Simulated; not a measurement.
LaGe3Ir:

```xyz
5
Lattice="-2.2236 2.2236 5.0518 2.2236 -2.2236 5.0518 2.2236 2.2236 -5.0518" Properties=species:S:1:pos:R:3 pbc="T T T"
Ir    0.0000    0.0000    2.4124
La    0.0000    0.0000    5.8452
Ge    0.0000    0.0000    0.0049
Ge    0.0000    2.2236    3.4618
Ge    2.2236    0.0000    3.4618
```

The cell is a database's computed one.

Below is the output of the program for this cell. Logs are shortened: lines on timing, memory, paths and dates and some standing lists are left out, and cuts for length are marked.

```text
Warning: RAYON_NUM_THREADS=2 ignored (pool sized by the plan → 2); use --threads N
Ir: projections on atomic orbitals take those of the free atom [Kr 4d10 4f14] 5s2 5p6 5d7 6s2, of charge +0.00 (hamiltonian.pseudopotentials.projection_atoms); the dataset's partial waves leave at most 8.4e-5 of an orbital's norm unspanned inside its sphere
La: projections on atomic orbitals take those of the free atom [Kr 4d10] 4f0 5s2 5p6 5d1 6s2, of charge +0.00 (hamiltonian.pseudopotentials.projection_atoms); the dataset's partial waves leave at most 1.9e-5 of an orbital's norm unspanned inside its sphere
Ge: projections on atomic orbitals take those of the free atom [Ar] 3d10 4s2 4p2, of charge +0.00 (hamiltonian.pseudopotentials.projection_atoms); the dataset's partial waves leave at most 1.2e-6 of an orbital's norm unspanned inside its sphere
scf.n_extra_bands = 12 over 35 filled bands (N_el = 70.0): the run solves 47 bands
Engine: dft, x86_64-unknown-linux-gnu
Pseudopotentials: kind: paw
Pseudopotential: Ir, paw, valence charge 17, recommended cutoff 420 eV (normal), Ir.paw
Pseudopotential: La, paw, valence charge 11, recommended cutoff 420 eV (normal), La.paw
Pseudopotential: Ge, paw, valence charge 14, recommended cutoff 420 eV (normal), Ge.paw
Functional definition: PBEsol
  exchange = pbesol_x
  correlation = pbesol_c
Crystal: 5 atoms, lattice volume = 99.913 Å³
Basis set: ecut = 420 eV, 1977 PW (Γ), exchange–correlation on 80×80×80 points (8 copies of the dense FFT grid, shifted against one another)
Bands: 47, of which v1, the nominal top of the filled ones, is band 35 counted from 1 (34 counted from 0)
Symmetry: 8 space group operations
Space group: I4mm (ITA 107), of the structure as read, at distance tolerance 4.6e-5 Å
[... 44 lines left out ...]
  E_paw        = -20353.596202  (= ΣΔE_a)
  E_vpaw       = -1237.232656  (= ΣTr[D̂ρ^β])
  E_aug_tail   = 0.000990  (compensation charges beyond the density's cutoff)
  E_ewald      = -7218.768215
  E_core_change = 3.188603  (= ΣΔE_core)
  E_smearing   = -0.010216  (= −TS)
  E_closure    = -0.000000  (closes the sum)
  Σ components = -30718.493095   (vs F -30718.493095, Δ=0.00e0)
--- Forces (eV/Å), atoms counted from 1 ---
  atom   1  Ir     0.00000000     0.00000000     0.25313720
  atom   2  La    -0.00000000     0.00000000     0.14121940
  atom   3  Ge    -0.00000000     0.00000000    -0.16200265
  atom   4  Ge    -0.00000000     0.00000000    -0.11622466
  atom   5  Ge     0.00000000     0.00000000    -0.11622466
  max |Σ_I F_I| component: 9.54e-5 eV/Å
--- Stress (GPa, compression-positive) ---
       -1.437251      -0.000000      -0.000000
       -0.000000      -1.437251      -0.000000
       -0.000000      -0.000000      -1.027650
  P = ⅓ Tr σ = -1.3007 GPa (-13.007 kbar)
--- Band table (eV; the first three rows and the last of 59) ---
  k-point 0: bands = ["-75.8900", "-32.9531", "-32.9531", "-32.9147", "-19.4747", "-10.8445", "-10.8331", "-10.8117", "-10.8117", "-10.8070", "-10.7257", "-10.7221", "-10.7132", "-10.7045", "-10.7045", "-10.6748", "-10.6398", "-10.6187", "-10.6072", "-10.6072", "-3.2052", "-3.0566", "-3.0566", "1.8391", "6.1702", "6.2059", "8.3672", "8.3672", "9.5282", "10.1254", "10.5019", "10.5216", "11.8160", "11.8160", "14.2122", "14.2122", "14.9734", "15.1085", "16.2127", "17.6309", "17.6309", "18.0886", "18.6838", "18.6838", "18.7878", "18.9409", "18.9502"]
  k-point 1: bands = ["-75.8900", "-32.9534", "-32.9533", "-32.9145", "-19.4721", "-10.8429", "-10.8253", "-10.8129", "-10.8096", "-10.8091", "-10.7334", "-10.7197", "-10.7114", "-10.7108", "-10.7048", "-10.6726", "-10.6408", "-10.6209", "-10.6077", "-10.6071", "-3.1983", "-3.0980", "-3.0845", "2.1016", "5.8420", "6.2203", "8.1564", "8.5330", "9.4270", "10.3017", "10.3225", "10.7722", "12.1380", "12.1388", "12.7982", "13.6216", "15.2514", "15.9038", "16.8947", "17.0777", "17.4920", "17.8726", "18.6399", "18.8937", "18.9049", "18.9729", "18.9826"]
  k-point 2: bands = ["-75.8901", "-32.9540", "-32.9539", "-32.9141", "-19.4669", "-10.8392", "-10.8198", "-10.8107", "-10.8065", "-10.8055", "-10.7527", "-10.7256", "-10.7120", "-10.7070", "-10.7039", "-10.6698", "-10.6412", "-10.6245", "-10.6102", "-10.6076", "-3.2064", "-3.1525", "-3.1514", "2.7838", "5.2650", "6.0901", "8.0637", "8.9381", "9.0664", "10.0222", "10.0460", "10.9770", "11.7342", "12.1732", "12.5813", "14.2304", "15.4678", "16.2723", "16.8830", "17.1559", "17.3291", "17.9721", "18.3913", "18.8551", "18.9760", "19.0082", "19.0275"]
  k-point 58: bands = ["-75.8903", "-32.9531", "-32.9531", "-32.9145", "-19.4743", "-10.8457", "-10.8326", "-10.8117", "-10.8117", "-10.8066", "-10.7257", "-10.7174", "-10.7150", "-10.7044", "-10.7044", "-10.6753", "-10.6391", "-10.6213", "-10.6072", "-10.6072", "-3.3115", "-3.0598", "-3.0598", "2.5673", "5.2477", "5.9649", "8.5944", "8.6951", "8.6951", "9.5563", "11.1421", "11.1421", "11.5609", "13.6268", "14.6841", "14.6917", "14.6917", "15.4029", "15.9825", "16.6916", "17.1633", "17.1633", "17.4491", "18.2108", "18.3614", "18.3614", "18.9804"]
Occupation matrices written to <dir>
```

Task: Write the input and the command behind it.

Result: Band structure with PBEsol+U, no spin polarisation. The files as run (others can give the same):

input.yaml
```yaml
crystal:
  lattice:
    - [-2.2236166581, 2.2236166581, 5.0517630417]
    - [2.2236166581, -2.2236166581, 5.0517630417]
    - [2.2236166581, 2.2236166581, -5.0517630417]
  atoms:
    - { symbol: Ir, position: [0.23877015, 0.23877015, 0.0] }
    - { symbol: La, position: [0.57852601, 0.57852601, 0.0] }
    - { symbol: Ge, position: [0.00048547, 0.00048547, 0.0] }
    - { symbol: Ge, position: [0.84262793, 0.34262793, 0.5] }
    - { symbol: Ge, position: [0.34262793, 0.84262793, 0.5] }
hamiltonian:
  xc: pbesol
  pseudopotentials: { kind: paw }
  hubbard:
    sites:
      - { species: Ir, l: d, u_eff: 8.0 }
      - { species: La, l: f, u_eff: 8.0 }
kpoints:
  mp_grid: { grid: [8, 8, 8] }
  band_path:
    path:
      - [[0.0, 0.0, 0.0], [0.5, -0.5, 0.0], [0.5, -0.5, 0.0968732565], [0.2984366283, -0.2984366283, 0.2984366283], [0.0, 0.0, 0.0], [0.5, 0.5, -0.5], [0.7015633717, 0.2984366283, -0.2984366283], [0.5, 0.0, 0.0], [0.75, -0.25, -0.25], [0.9031267435, 0.0968732565, -0.5], [0.5, 0.5, -0.5]]
      - [[0.5, -0.5, 0.0], [0.75, -0.25, -0.25]]
    npoints: 14
scf:
  occupations: { method: fermi_dirac, width: 0.05 }
  n_extra_bands: 12
output:
  forces: true
  stress: true
  eigenvalues: true
  fatbands: false
```

Potentials or basis: built-in PAW.
The run is started by
```console
$ dft run input.yaml --threads 2 --pin off --max-ram 5632MiB --backend cpu --events-out ev --progress --plain --runs-dir out
```

Caveat: the magnetic or orbital state may not be the lowest; spin-orbit coupling is left out, which moves the levels of the heavy elements; U without spin polarisation on a metal has little footing; the PAW data sets come from PBE, with cores solved anew for the run's functional, which leaves a small shift of forces and pressure; the U is typed as a test and isn't derived for this compound.
